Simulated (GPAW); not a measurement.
Crystal: CuPt.

```xyz
2
Lattice="1.3623 0.7865 4.2445 -1.3623 0.7865 4.2445 0.0000 -1.5730 4.2445" Properties=species:S:1:pos:R:3 pbc="T T T"
Pt    0.0000    0.0000    6.3667
Cu    0.0000    0.0000    0.0000
```

The cell comes from a database or a generator and needn't be the stable form of this composition.

Base run:

| Quantity | Value |
| --- | --- |
| Program | GPAW 26.7.0 |
| Functional | LDA |
| Potentials or basis | the program's PAW data sets (release 1.2.1) made for this functional |
| Cutoff | 600 eV |
| Basis | pw |
| k mesh | 8 × 8 × 8 |
| Occupations | fermi-dirac, width 0.05 eV |
| Spin | no spin polarisation |

Its results: pressure -9.2 GPa.

**Question.** The run is repeated on the same cell with these changes: k mesh from 8 × 8 × 8 to 6 × 6 × 6. What comes out?

**Answer.** Pressure -9.9 GPa.

Caveats: some runs use coarse meshes.

Not every run made on this cell is shown here.

Of two timed runs behind this (LDA band structure; inputs of 2 atoms), the shorter took 77 s of wall time and the longer 2.5 min, on one thread of Arm Neoverse V1 or Arm Neoverse V2. The hosts were shared, so the times are rough.
